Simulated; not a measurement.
**BaHgO$_{2}$: an elastic constant from a strain scan**

All numbers below come from an electronic-structure code, DFT PBEsol, scalar-relativistic, plane waves, PAW. Settings: plane waves to 420 eV, k-mesh 9×9×9 (Γ-centred), Gaussian smearing 0.05 eV. Spin–orbit coupling is left out, which can shift energies with elements as heavy as these. No spin polarisation. Energies are free energies at this smearing, counted from the undisturbed cell; pressure is positive in compression.

Reference structure (relaxed at this level; it needn't be the usual structure):

```
Ba Hg O
1.0
     2.04819    1.18252    6.40333
    -2.04819    1.18252    6.40333
     0.00000   -2.36504    6.40333
Ba Hg O
1 1 2
Direct
  0.50000 0.50000 0.50000
  0.00000 0.00000 0.00000
  0.89814 0.89814 0.89814
  0.10186 0.10186 0.10186
```

The cell is strained by ε times the Voigt pattern (0, 0, 0, 1, 0, 0) (xx, yy, zz, yz, xz, xy; engineering shear) with fractional coordinates fixed. The cell holds 4 atoms in V0 = 93.05 Å³. The stress column is τ = (1/V0) dE/dε, got from the stress tensor σ (compression positive) at each point as −det(1 + εP) σ : P(1 + εP)⁻¹, with P the pattern as a tensor.

| ε | ΔE (meV/atom) | τ (GPa) |
| --- | --- | --- |
| -0.0150 | 0.334 | -0.304 |
| -0.0100 | 0.150 | -0.201 |
| -0.0050 | 0.041 | -0.100 |
| 0.0000 | 0.000 | 0.000 |
| 0.0050 | 0.043 | 0.099 |
| 0.0100 | 0.151 | 0.196 |
| 0.0150 | 0.326 | 0.292 |
| 0.0175 | 0.441 | 0.340 |
| 0.0200 | ? | ? |

**Question.** Which combination of elastic constants does this scan measure, and how large is it?

**Answer.** For small ε, τ = τ0 + Kε with K = pᵀCp, which for this pattern is C44 in the Cartesian frame shown. The parabola through τ at ε = -0.0050, 0 and 0.0050 has slope K = 19.8 GPa at zero. The energies per cell, E = NΔE, of the wider pair ε = ±0.0150 give K = 2[E(ε₊)/ε₊ − E(ε₋)/ε₋]/[(ε₊ − ε₋)V0] = 20.2 GPa, in agreement. These are clamped-ion values.

**Question.** Predict the withheld row at ε = 0.0200 from the harmonic law, and compare.

**Answer.** ΔE = V0(τ0 ε + Kε²/2)/N = 0.576 meV/atom and τ = 0.40 GPa. The calculation gives 0.579 meV/atom and 0.39 GPa, a miss of 0.01 meV/atom at most, so the harmonic law still holds here.

Forces appear on the atoms along this scan, and letting them relax would lower the energy and soften the response.

Cost: 10 runs of about 1.9 core-minutes in all, on Intel Xeon 6975P-C (Granite Rapids) (shared hosts).